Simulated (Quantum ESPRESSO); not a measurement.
# AlAs under changes of volume

One of the cells (22.675 Å³/atom); the others are scaled copies at fixed shape and fractional positions:

```
CELL_PARAMETERS angstrom
0.00000 2.83040 2.83040
2.83040 0.00000 2.83040
2.83040 2.83040 0.00000
ATOMIC_POSITIONS crystal
As 0.75000 0.75000 0.75000
Al 0.00000 0.00000 0.00000
```

| Item | Value |
| --- | --- |
| Program | Quantum ESPRESSO 7.5 |
| Functional | PBE |
| Potentials or basis | SPMS 1.0 PBE |
| Cutoff | 952 eV |
| Density cutoff | 3810 eV |
| k mesh | 8 × 8 × 8 |
| Occupations | fermi-dirac, width 0.05 eV |
| Spin | no spin polarisation |

| volume (Å³/atom) | energy over the lowest point (meV/atom) | pressure (GPa) | gap on the mesh (eV) |
| --- | --- | --- | --- |
| 21.314 | ? | ? | ? |
| 21.768 | 30.58 | 6.1 | 1.37 |
| 22.221 | 16.04 | 4.2 | 1.41 |
| 22.675 | 6.41 | 2.6 | 1.44 |
| 23.128 | 1.21 | 1.1 | 1.48 |
| 23.582 | 0.00 | -0.2 | 1.51 |
| 24.035 | 2.40 | -1.5 | 1.54 |

Question: What does the run at 21.314 Å³/atom give?

Answer: Energy over the lowest point 50.57 meV/atom; pressure 8.1 GPa; gap on the mesh 1.33 eV.

Worked out: A Birch-Murnaghan fit of order 3 (a polynomial in V^(-2/3)) to the other rows has its minimum at 23.50 Å³/atom with B0 = V·E''(V) = 67 GPa and B' = 4.3. It gives 50.61 meV/atom at 21.314 Å³/atom, against the run's 50.57, and -dE/dV = 8.1 GPa, against 8.1. A straight line through the other rows of the gap, of slope 1.72 eV per unit of ln V, extrapolates to 1.34 eV, against the run's 1.33.

Energies are extrapolated to zero smearing.

A mesh can miss the band edges. Spin-orbit coupling on As is left out.

Time and hardware: 7 timed runs behind this (PBE single point; inputs of 2 atoms) took 20 to 48 s of wall time each (median 40 s), on one thread of Arm Neoverse V1. Launch command: `OMP_NUM_THREADS=1 pw.x -in pw.in > pw.out`. The hosts were shared, so the times are rough.
